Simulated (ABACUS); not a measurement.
# YN in ABACUS: the effect of functional

YN:

```
Y N
1.0
     0.00000    2.64799    2.64799
     2.64799    0.00000    2.64799
     2.64799    2.64799    0.00000
Y N
1 1
Direct
  0.00000 0.00000 0.00000
  0.25000 0.25000 0.25000
```

The cell comes from a database or a generator and needn't be the stable form of this composition.

Alike in all runs:

| Quantity | Value |
| --- | --- |
| Program | ABACUS 3.10.1 |
| Task | equation of state |
| Potentials or basis | SG15 ONCV 1.2 PBE |
| Cutoff | 1143 eV |
| Density cutoff | 4572 eV |
| Basis | plane waves |
| k mesh | 6 × 6 × 6 |
| Occupations | fermi-dirac, width 0.05 eV |
| Spin | no spin polarisation |

| functional | V0 of scaled cells (Å³/atom) | B0 (GPa) |
| --- | --- | --- |
| LDA | ? | ? |
| PBEsol | 17.93 | 119 |
| r2SCAN | 18.27 | 118 |
| SCAN | 18.25 | 119 |

Task: What does the run with functional LDA give?

Result: V0 of scaled cells 17.66 Å³/atom; B0 124 GPa.

Caveats: the potentials were made for another functional, which shifts forces and pressure.

Runs at the PBE level aren't shown here.

Wall time of the runs with 2 atoms in the input: LDA equation of state, 13 s; PBEsol equation of state, 14 s; SCAN equation of state, 50 s; r2SCAN equation of state, 50 s. They ran on 4 MPI ranks of Intel Xeon Platinum 8488C (Sapphire Rapids). Each time covers all that its run computed. The hosts were shared with other jobs.
